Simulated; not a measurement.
**AlGaN2 as a strained film**

Level of theory: DFT r2SCAN, scalar-relativistic, plane waves, PAW. Settings: 500 eV cutoff, 12×12×6 k-mesh, Gaussian smearing of 0.02 eV, no spin polarisation.

Starting point, cell and atoms relaxed:

```xyz
4
Lattice="3.1434 0.0000 0.0000 -1.5717 2.7222 0.0000 0.0000 0.0000 5.0931" Properties=species:S:1:pos:R:3 pbc="T T T"
Al    0.0000    0.0000    5.0895
Ga    1.5717    0.9074    2.5328
N     1.5717    0.9074    0.5715
N     0.0000    0.0000    3.1963
```

The a-b plane is strained alike in both directions, as on a substrate, while c and the atoms relax within the symmetry that the strain leaves. Stress is positive in compression; energies are free energies at the smearing used, per atom.

```
strain (%) c (Å)  σ in plane (GPa)  ΔE (meV/atom)
      -6.0  5.2387             35.21         131.18
      -4.0  5.1907             21.90          56.03
      -2.0  5.1421             10.20          13.45
      +0.0  5.0930              0.00           0.00
      +2.0  5.0429             -8.74          12.28
      +4.0  4.9903            -16.09          46.87
      +6.0  4.9338            -22.13         100.37
```

Question: Get the biaxial modulus twice, from the stresses and from the energies of the innermost pair.

Answer: From stress: M = −Δσ/Δε = (10.20 − (-8.74)) / 0.040 = 473 GPa. Two in-plane directions each store σε/2, so the energy density is Mε²: M = (mean ΔE)/(V ε²) = 12.86 meV / (10.895 Å³ × 0.020²) × 0.16022 GPa Å³/meV = 473 GPa. The two agree.

Question: How well does Mε², with M from the stresses, predict the outermost points?

Answer: 115.9 meV predicted against 131.2 computed at -6.0 %; 115.9 meV predicted against 100.4 computed at +6.0 %. Compression costs more than stretching, the usual sign of bonds that stiffen as they shorten.

Question: How does c respond, and up to what thickness can a film with 1 % or 2 % misfit stay coherent on a thick substrate?

Answer: c answers with ε_c = −0.49 ε. In an isotropic solid that ratio is 2ν/(1 − ν), so ν = r/(2 + r) = 0.20. A film of thickness h stores Mε²h per area, 47.3 mJ/m² per nm at 1 %. The Matthews–Blakeslee balance for pure edge misfit dislocations, h = b/(8πf(1 + ν)) × (ln(h/b) + 1), with b taken as the in-plane vector a = 3.14 Å, solved by iteration, gives 3.6 nm at f = 1 % and 1.2 nm at 2 %. This is an isotropic estimate in which the moduli cancel; the real Burgers vector, glide system, anisotropy and slow kinetics can shift it by a factor of a few, mostly upward.

Cost: 7 runs of about 11 core-minutes in all, on Arm Neoverse V1 (shared hosts).